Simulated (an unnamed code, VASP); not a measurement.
# MgF2 in VASP and in the unnamed code

```
Mg F
1.0
     4.69593    0.00000    0.00000
     0.00000    4.70046    0.00000
     0.00000    0.00000    3.09290
Mg F
2 4
Cartesian
  2.3480 2.3502 1.5465
  0.0000 0.0000 0.0000
  3.7729 0.9226 1.5465
  0.9230 3.7778 1.5465
  1.4249 1.4276 0.0000
  3.2710 3.2729 0.0000
```

Alike in both runs: functional PBE; k mesh 6 × 6 × 8; occupations gaussian, width 0.02 eV; no spin polarisation.

The unnamed code relaxed the structure, and its values are those at the end. VASP's run is a single point on that final structure, the one shown.

|  | VASP | unnamed code |
| --- | --- | --- |
| version | VASP 6.6.1 | unnamed code |
| potentials or method | VASP PAW PBE potentials, release 64 (Mg, F) | scalar-relativistic, plane waves, PAW |
| plane-wave cutoff (eV) | 520 | 420 |
| valence electrons in the cell | 32 | 48 |

|  | VASP | unnamed code | unnamed code less VASP |
| --- | --- | --- | --- |
| gap on the k mesh at the Fermi level (eV) | 6.79 | 6.83 | +0.041 |
| least direct gap on the mesh (eV) | 6.79 | 6.83 | +0.041 |
| pressure (GPa) | -0.8 | 0.0 | +0.82 |

With one functional, cell and mesh, what is left measures potentials, basis and numerics. The two sets of potentials don't hold the same shells in valence.

A k mesh can miss the band edges. PBE gaps usually lie below the measured ones, often by a third to a half.

Cost of the runs:

|  | VASP | unnamed code |
| --- | --- | --- |
| wall time | not given | 31 s |
| run on | 1 core | 2 threads |
| processor | Intel Xeon Platinum 8488C (Sapphire Rapids) | not recorded |
| launch command | `mpirun -np 1 vasp_std > vasp.out` | `dft run input.yaml --threads 2 --pin off --max-ram 5120MiB --backend cpu --events-out ev --progress --plain --runs-dir out` |

Each run was timed once on a host shared with other jobs, which can slow it. The unnamed code's time covers its whole relaxation, of 8 steps. The unnamed code was a development build.
